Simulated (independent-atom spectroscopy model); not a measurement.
Line intensities are computed for a thin foil, without absorption or detector efficiency. Only a fixed set of main lines is modelled (Kα, Kβ; from Sc Lℓ, Lη, Lα, Lβ1-4,6,15, Lγ1-3; from Gd Mα and Mβ, which are rough), and Siegbahn partners within 80 eV are merged at their weighted mean. Lines under 0.5 % are left out. Conditions: 60 keV beam, spectrum up to 10 keV.

Q: Every element of the compound shows at least one peak. Which elements are present, and in what ratio?

```tsv
energy (keV)	relative intensity
0.525	100.0
1.482	1.9
1.542	0.72
1.694	47.3
1.752	20.2
1.823	2.8
1.837	72.8
1.901	22.5
7.604	1.0
8.646	21.5
9.845	1.3
```

In this model the signal per atom, relative to the largest, is 0.343 for the peak at 0.525, 0.649 for the peak at 1.694, 1.00 for the peak at 1.837.

A: RbReO₄. Assignments: 0.525 O Kα1,2, 1.482 Rb Lℓ, 1.542 Rb Lη, 1.694 Rb Lα1,2, 1.752 Rb Lβ1, 1.823 Rb Lβ3,4, 1.837 Re Mα1,2, 1.901 Re Mβ, 7.604 Re Lℓ, 8.646 Re Lα1,2, 9.845 Re Lβ4. Intensity over signal per atom gives O 100.0/0.343 ≈ 290, Rb 47.3/0.649 ≈ 73, Re 72.8/1.00 ≈ 73, in the ratio 4 : 1 : 1.
